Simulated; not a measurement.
# Te2Pt (Moncheite) (P-3m1): a series of runs

Aim: see how the results for Te2Pt (Moncheite) move with the level of theory and the settings. Levels: PBEsol, PBEsol+U. Tasks: density of states.

All numbers are computed with an electronic-structure code; they aren't measurements. Logs are shortened: lines on timing, memory, paths and dates and some standing lists are left out, and cuts for length are marked.

### Step 1. The crystal as given

The structure is trigonal, space group P-3m1 (No. 164). The conventional cell has a = 4.010 Å, b = 4.010 Å, c = 5.201 Å, α = 90.00°, β = 90.00°, γ = 120.00°. Pt (site symmetry -3m) has 6 Te at 2.66 Å as nearest neighbours. Te (site symmetry 3m) has 3 Pt at 2.66 Å as nearest neighbours.

### Step 2. Density of states, PBEsol

File input.yaml:

```yaml
crystal:
  lattice:
    - [4.01, 0.0, 0.0]
    - [-2.005, 3.4727618692, 0.0]
    - [0.0, 0.0, 5.201]
  atoms:
    - { symbol: Pt, position: [0.0, 0.0, 0.0] }
    - { symbol: Te, position: [0.6666666667, 0.3333333333, 0.75] }
    - { symbol: Te, position: [0.3333333333, 0.6666666667, 0.25] }
kpoints:
  mp_grid: { grid: [8, 8, 5] }
scf:
  occupations: { method: fermi_dirac, width: 0.05 }
hamiltonian:
  xc: pbesol
  pseudopotentials: { kind: all_electron, lapw: { basis_error: 0.002 } }
output:
  forces: true
  stress: true
  eigenvalues: true
  dos: { projected: false, de: 0.1, e_range: [-10, 10] }
```

Potentials or basis: all-electron LAPW, scalar-relativistic.

Launch:

```
$ dft run input.yaml --threads 2 --pin off --max-ram 6144MiB --backend cpu --events-out ev --progress --plain --runs-dir out
```

Standard output:

```text
Warning: RAYON_NUM_THREADS=2 ignored (pool sized by the plan → 2); use --threads N
LAPW: plane waves up to 8.439 Å⁻¹, error target 2.0e-3 eV per atom; small_component_spin mean_spin; Te in spheres of 1.314 Å, 24 of its electrons in bands, Dirac shells []; Pt in spheres of 1.341 Å, 42 of its electrons in bands, Dirac shells [] (how accurate: hamiltonian.pseudopotentials.lapw.basis_error, Limitations)
Engine: dft, aarch64-unknown-linux-gnu
Pseudopotentials: kind: all_electron
Pseudopotential: Pt, LAPW, valence charge 42, lapw/all_electron/scalar/gaussian/Pt, Koelling and Harmon's equation, gaussian nucleus
Pseudopotential: Te, LAPW, valence charge 24, lapw/all_electron/scalar/gaussian/Te, Koelling and Harmon's equation, gaussian nucleus
Functional definition: PBEsol
  exchange = pbesol_x
  correlation = pbesol_c
Crystal: 3 atoms, lattice volume = 72.428 Å³
Basis set: ecut = 271.32134497555177 eV, 745 PW (Γ), exchange–correlation at level 2
Bands: 54, of which v1, the nominal top of the filled ones, is band 45 counted from 1 (44 counted from 0)
Symmetry: 12 space group operations
Space group: P-3m1 (ITA 164), of the structure as read, at distance tolerance 4.2e-5 Å
k-points: 40 of 320
Non-local potential: Pt, projectors of the file, none
Non-local potential: Te, projectors of the file, none
Initial density: superposition of atomic densities (chi_scale 0.1, normalization cell, long waves kept (reshape's long-wave potential 0.01 eV rms))
Initial wavefunctions: plane waves of lowest kinetic energy (no species holds an atomic orbital)
Functional: x = pbesol(κ = 0.804, μ = 0.12345679012345678), c = pbesol(β = 0.046)
iter 1 solved again at ethr=4.38e-4 eV; its pass at ethr=1.00e-1 eV (dr2=3.94e-1 eV) is discarded
SCF iter   1: F=—  HF=-870431.648817 eV  |F-HF|=—  |Δ(HF+E_count)|=         —  Δρ=2.60e-2  dr2=3.95e-1  ethr=4.38e-4  ⟨swp⟩=2.5  Hψ=13904  notcnv=0
preconditioner: auto → LDOS  [insulator: Δε(μ)=0.137 eV  Ē_g=11.269 eV  σ=0.050 eV  W_gap=0.52  n_scr=22 (ndim 8)  ℏωp=20.5 eV  f_vac=0.083  D(μ)=1.21/eV (n_scr^D=2)  ε∞_Penn≈4.3  β→1.0]
SCF iter   2: F=—  HF=-870431.402622 eV  |F-HF|=—  |Δ(HF+E_count)|=   2.46e-1  Δρ=7.60e-3  dr2=4.75e-2  ethr=4.38e-4  ⟨swp⟩=2.8  Hψ=6514  notcnv=0
iter 3 solved again at ethr=3.16e-6 eV; its pass at ethr=5.28e-5 eV (dr2=2.84e-3 eV) is discarded
SCF iter   3: F=—  HF=-870431.238189 eV  |F-HF|=—  |Δ(HF+E_count)|=   1.64e-1  Δρ=2.18e-3  dr2=2.82e-3  ethr=3.16e-6  ⟨swp⟩=2.0  Hψ=11267  notcnv=0
SCF iter   4: F=—  HF=-870431.221261 eV  |F-HF|=—  |Δ(HF+E_count)|=         —  Δρ=6.73e-4  dr2=2.56e-4  ethr=3.14e-6  ⟨swp⟩=2.8  Hψ=6187  notcnv=0
the basis was enlarged: its passes take 416.2 KiB over the memory plan, 2 of 2 planned eigensolver slots
SCF iter   5: F=—  HF=-870431.221167 eV  |F-HF|=—  |Δ(HF+E_count)|=   9.48e-5  Δρ=1.92e-4  dr2=2.16e-5  ethr=2.84e-7  ⟨swp⟩=2.0  Hψ=6095  notcnv=0
SCF iter   6: F=—  HF=-870431.221177 eV  |F-HF|=—  |Δ(HF+E_count)|=   1.04e-5  Δρ=3.83e-5  dr2=1.70e-6  ethr=2.40e-8  ⟨swp⟩=2.0  Hψ=6096  notcnv=0
SCF iter   7: F=-870431.221176 eV  HF=-870431.221176 eV  |F-HF|=2.86e-8  |Δ(HF+E_count)|=   1.08e-6  Δρ=1.24e-5  dr2=7.86e-8  ethr=1.89e-9  ⟨swp⟩=2.1  Hψ=6102  notcnv=0
SCF 1 converged in 7 iterations: F = -870431.221176 eV  dr2 = 7.86e-8
SCF converged after 7 iterations
Free energy (F): -870431.221176 eV
Harris-Foulkes:  -870431.221176 eV  (|F-HF|=2.86e-8)
Internal energy: -870431.207929 eV  (E = F + TS)
E sigma→0 (E₀):  -870431.214552 eV
Entropy (-TS):   -0.013247 eV (-4.416 meV/atom)
Fermi energy:    17.069132 eV
--- Per-component energies (eV) ---
  E_band       = -5815.215559
  E_kinetic    = 958998.993456
  E_xc         = -18979.526929
  E_electrostatic = -1810450.674455  (all electrons and nuclei)
  E_smearing   = -0.013247  (= −TS)
  E_closure    = 0.000000  (closes the sum)
  E_atoms      = -870416.047744  (free atoms, spherical and without spin; not in F)
  Σ components = -870431.221176   (vs F -870431.221176, Δ=0.00e0)
  Basis errors (estimates in eV, not in F): energy 8.4e-4 per atom: plane waves 7.4e-4 (4.2e-4 summed), levels above the bands 4.4e-70, relativity 4.6e-8, radial functions 9.9e-5, core shells 3.0e-7; eigenvalues (radial functions only) 2.5e-6; not estimated: angular momenta, meshes, grids; target (lapw.basis_error) 2.0e-3; muffin-tin radii Te 1.314 Å, Pt 1.341 Å
--- Forces (eV/Å), atoms counted from 1 ---
  atom   1  Pt    -0.00000000     0.00000000     0.00000000
  atom   2  Te     0.00000000    -0.00000000    -0.73907869
  atom   3  Te     0.00000000     0.00000000     0.73907869
  max |Σ_I F_I| component: 1.11e-16 eV/Å
--- Stress (GPa, compression-positive) ---
        4.453484      -0.000000      -0.000000
       -0.000000       4.453484       0.000000
       -0.000000       0.000000       3.299044
  P = ⅓ Tr σ = 4.0687 GPa (40.687 kbar)
--- Band table (eV; the first three rows and the last of 40) ---
  k-point 0: bands = ["-286.9920", "-286.9920", "-286.9160", "-286.9160", "-286.9039", "-143.0030", "-143.0030", "-93.1106", "-93.1103", "-93.1071", "-93.1071", "-93.1070", "-93.1070", "-82.3769", "-50.9371", "-50.9240", "-50.9240", "-50.9021", "-50.8732", "-50.8732", "-50.8252", "-36.6188", "-36.6188", "-36.5004", "-20.5707", "-20.5707", "-20.5547", "-20.5538", "-20.5538", "-20.5537", "-20.5537", "-20.5508", "-20.5424", "-20.5424", "2.6449", "6.2115", "10.0495", "10.8768", "10.8768", "12.9657", "12.9657", "14.2411", "16.4031", "16.4031", "18.1592", "18.1592", "18.3373", "19.6305", "21.3023", "22.8205", "22.8205", "26.1771", "26.5625", "26.5625"]
  k-point 1: bands = ["-286.9920", "-286.9920", "-286.9160", "-286.9160", "-286.9039", "-143.0030", "-143.0030", "-93.1106", "-93.1103", "-93.1071", "-93.1071", "-93.1070", "-93.1070", "-82.3769", "-50.9371", "-50.9240", "-50.9240", "-50.9021", "-50.8732", "-50.8732", "-50.8252", "-36.6188", "-36.6188", "-36.5004", "-20.5691", "-20.5691", "-20.5552", "-20.5552", "-20.5543", "-20.5540", "-20.5540", "-20.5511", "-20.5424", "-20.5424", "2.8163", "5.6399", "10.7788", "10.9029", "10.9029", "12.9532", "12.9532", "14.2975", "16.1676", "16.1676", "17.4409", "18.5339", "18.5339", "19.9027", "21.9284", "22.5762", "22.5762", "25.5446", "25.6318", "25.6318"]
  k-point 2: bands = ["-286.9920", "-286.9920", "-286.9160", "-286.9160", "-286.9039", "-143.0030", "-143.0030", "-93.1105", "-93.1104", "-93.1071", "-93.1071", "-93.1070", "-93.1070", "-82.3769", "-50.9371", "-50.9240", "-50.9240", "-50.9021", "-50.8732", "-50.8732", "-50.8252", "-36.6188", "-36.6188", "-36.5004", "-20.5653", "-20.5653", "-20.5584", "-20.5584", "-20.5548", "-20.5548", "-20.5534", "-20.5520", "-20.5422", "-20.5422", "3.2357", "4.7465", "10.9462", "10.9462", "11.9540", "12.9350", "12.9350", "14.5251", "15.8673", "15.8673", "15.9628", "19.1556", "19.1556", "20.7308", "22.0683", "22.0683", "22.6761", "24.1342", "24.3504", "24.8836"]
  k-point 39: bands = ["-286.9920", "-286.9920", "-286.9160", "-286.9160", "-286.9039", "-143.0030", "-143.0030", "-93.1105", "-93.1104", "-93.1071", "-93.1071", "-93.1071", "-93.1070", "-82.3768", "-50.9371", "-50.9240", "-50.9240", "-50.9022", "-50.8732", "-50.8732", "-50.8252", "-36.6218", "-36.6209", "-36.5001", "-20.5654", "-20.5640", "-20.5622", "-20.5564", "-20.5534", "-20.5521", "-20.5514", "-20.5450", "-20.5438", "-20.5435", "4.9756", "5.1066", "10.1639", "10.7556", "11.1944", "12.3479", "12.7862", "13.1704", "13.3357", "14.1694", "14.4629", "18.7434", "19.3467", "22.1219", "23.1729", "24.0225", "24.3553", "25.1359", "25.7857", "26.3227"]
```

Run time: 21 s. Hardware: 2 threads of Arm Neoverse V1, shared host; peak memory 0.51 GiB.

Results:

```yaml
Free_energy: -870431.2212 eV
Pressure: 4.1 GPa
Largest_force: 0.739 eV/Å
Band_gap_on_the_k_mesh: none (metal or under the smearing width)
```

Forces in eV/Å, atoms in the order of the input:
```
Pt   0.000  0.000  0.000
Te   0.000  0.000 -0.739
Te   0.000  0.000  0.739
```

Stress tensor (GPa, compression positive):
```
4.45 0.00 0.00
0.00 4.45 0.00
0.00 0.00 3.30
```

Levels at points of the mesh, in eV from the Fermi level:
| k point | band 41 | band 42 | band 43 | band 44 | band 45 | band 46 | band 47 | band 48 | band 49 | band 50 |
| --- | --- | --- | --- | --- | --- | --- | --- | --- | --- | --- |
| (0.00, 0.00, 0.00) | -4.10 | -2.83 | -0.67 | -0.67 | 1.09 | 1.09 | 1.27 | 2.56 | 4.23 | 5.75 |
| (0.00, -0.50, 0.00) | -3.82 | -3.77 | -3.67 | -3.59 | -3.02 | 0.14 | 2.54 | 3.59 | 5.18 | 5.63 |

States per cell in windows of 0.5 eV (zero at the Fermi level; states under -8 eV left out):
```csv
from (eV),total
-8.0,0.01
-7.5,0.47
-7.0,1.24
-6.5,1.39
-6.0,2.27
-5.5,0.77
-5.0,1.78
-4.5,2.04
-4.0,1.90
-3.5,1.29
-3.0,1.39
-2.5,0.96
-2.0,1.14
-1.5,0.76
-1.0,0.33
-0.5,0.23
0.0,0.83
0.5,0.96
1.0,1.07
1.5,0.99
2.0,0.17
2.5,0.02
3.0,0.57
3.5,1.03
4.0,0.43
4.5,1.07
5.0,0.63
5.5,0.64
6.0,1.10
6.5,1.10
7.0,0.97
7.5,1.15
```

The run has no spin-orbit coupling, so splittings on Pt, Te are missing.

### Step 3. Density of states, PBEsol+U

input.yaml, as its differences from that of step 2:

```diff
@@ -16,2 +16,6 @@
   pseudopotentials: { kind: all_electron, lapw: { basis_error: 0.002 } }
+  hubbard:
+    sites: [{ species: Pt, l: d, u_eff: 2 }]
+    double_counting: fll
+    projectors: ortho-atomic
 output:
```

Potentials or basis: all-electron LAPW, scalar-relativistic.

Launch:

```
$ dft run input.yaml --threads 2 --pin off --max-ram 6144MiB --backend cpu --events-out ev --progress --plain --runs-dir out
```

Run time: 29 s. Hardware: 2 threads of Arm Neoverse V1, shared host; peak memory 0.58 GiB.

The run converged. Its results:

| Quantity | Value |
| --- | --- |
| Free energy | -870430.3905 eV |
| Pressure | 4.0 GPa |
| Largest force | 0.756 eV/Å |
| Band gap on the k mesh | none (metal or under the smearing width) |

Forces in eV/Å, atoms in the order of the input:
```
Pt   0.000  0.000  0.000
Te   0.000  0.000 -0.756
Te   0.000  0.000  0.756
```

Stress tensor (GPa, compression positive):
```
4.54 0.00 0.00
0.00 4.54 0.00
0.00 0.00 3.06
```

Levels at points of the mesh, in eV from the Fermi level:
```tsv
k point	band 41	band 42	band 43	band 44	band 45	band 46	band 47	band 48	band 49	band 50
(0.00, 0.00, 0.00)	-4.64	-3.17	-0.57	-0.57	1.08	1.08	1.34	2.65	4.36	5.87
(0.00, -0.50, 0.00)	-4.30	-3.93	-3.58	-3.51	-3.15	0.14	2.57	3.69	5.29	5.73
```

States per cell in windows of 1 eV (zero at the Fermi level; states under -8 eV left out):
```tsv
from (eV)	total
-8.0	0.38
-7.0	3.02
-6.0	3.27
-5.0	4.49
-4.0	2.13
-3.0	2.11
-2.0	1.86
-1.0	0.65
0.0	1.64
1.0	2.09
2.0	0.35
3.0	1.23
4.0	1.25
5.0	1.57
6.0	2.07
7.0	2.12
```

Caveat: U without spin polarisation on a metal has little footing; the U is typed as a test and isn't derived for this compound.

### Step 4. Density of states, PBEsol+U

input.yaml, as its differences from that of step 3:

```diff
@@ -17,3 +17,3 @@
   hubbard:
-    sites: [{ species: Pt, l: d, u_eff: 2 }]
+    sites: [{ species: Pt, l: d, u_eff: 4 }]
     double_counting: fll
```

Potentials or basis: all-electron LAPW, scalar-relativistic.

Launch:

```
$ dft run input.yaml --threads 2 --pin off --max-ram 6144MiB --backend cpu --events-out ev --progress --plain --runs-dir out
```

Standard output:

```text
Warning: RAYON_NUM_THREADS=2 ignored (pool sized by the plan → 2); use --threads N
[... 66 lines left out ...]
  k-point 2: bands = ["-286.1866", "-286.1866", "-286.1197", "-286.1197", "-286.1078", "-143.1428", "-143.1427", "-93.2537", "-93.2533", "-93.2449", "-93.2449", "-93.2441", "-93.2441", "-81.6273", "-50.1376", "-50.1246", "-50.1246", "-50.1075", "-50.0792", "-50.0792", "-50.0374", "-35.9173", "-35.9173", "-35.7982", "-20.7010", "-20.7010", "-20.6946", "-20.6946", "-20.6929", "-20.6913", "-20.6883", "-20.6883", "-20.6769", "-20.6769", "3.1969", "4.6689", "10.2443", "10.2443", "10.9327", "11.6472", "11.6472", "14.2453", "15.8205", "15.8230", "15.8230", "18.9785", "18.9785", "20.7476", "22.1295", "22.1295", "22.7339", "24.1596", "24.3297", "24.8876"]
  k-point 39: bands = ["-286.1866", "-286.1866", "-286.1197", "-286.1197", "-286.1078", "-143.1445", "-143.1436", "-93.2536", "-93.2534", "-93.2445", "-93.2444", "-93.2441", "-93.2441", "-81.6272", "-50.1376", "-50.1246", "-50.1246", "-50.1075", "-50.0792", "-50.0792", "-50.0374", "-35.9203", "-35.9194", "-35.7979", "-20.7018", "-20.7010", "-20.6992", "-20.6919", "-20.6880", "-20.6870", "-20.6840", "-20.6811", "-20.6806", "-20.6783", "4.7834", "4.9622", "9.7821", "10.2479", "10.9791", "11.7597", "11.8595", "12.2960", "12.7571", "13.4443", "14.0032", "18.6031", "19.2114", "22.1752", "23.1417", "24.0073", "24.3322", "25.1546", "25.7803", "26.3087"]
Occupation matrices written to <dir>
```

It took 28 s on 2 threads of Arm Neoverse V1, shared host; peak memory 0.58 GiB.

What came out:

```yaml
Free_energy: -870429.6071 eV
Pressure: 4.1 GPa
Largest_force: 0.785 eV/Å
Band_gap_on_the_k_mesh: none (metal or under the smearing width)
```

Forces on the atoms (eV/Å):
```
Pt   0.000  0.000  0.000
Te   0.000  0.000 -0.785
Te   0.000  0.000  0.785
```

States per cell in windows of 1 eV (zero at the Fermi level; states under -8 eV left out):
| from (eV) | total |
| --- | --- |
| -8.0 | 1.17 |
| -7.0 | 3.57 |
| -6.0 | 4.80 |
| -5.0 | 2.15 |
| -4.0 | 2.05 |
| -3.0 | 1.89 |
| -2.0 | 1.71 |
| -1.0 | 0.64 |
| 0.0 | 1.72 |
| 1.0 | 2.06 |
| 2.0 | 0.24 |
| 3.0 | 1.19 |
| 4.0 | 1.28 |
| 5.0 | 1.58 |
| 6.0 | 2.07 |
| 7.0 | 2.12 |

Caveat: U without spin polarisation on a metal has little footing; the U is typed as a test and isn't derived for this compound.

(Continued in part 2 of 2.)
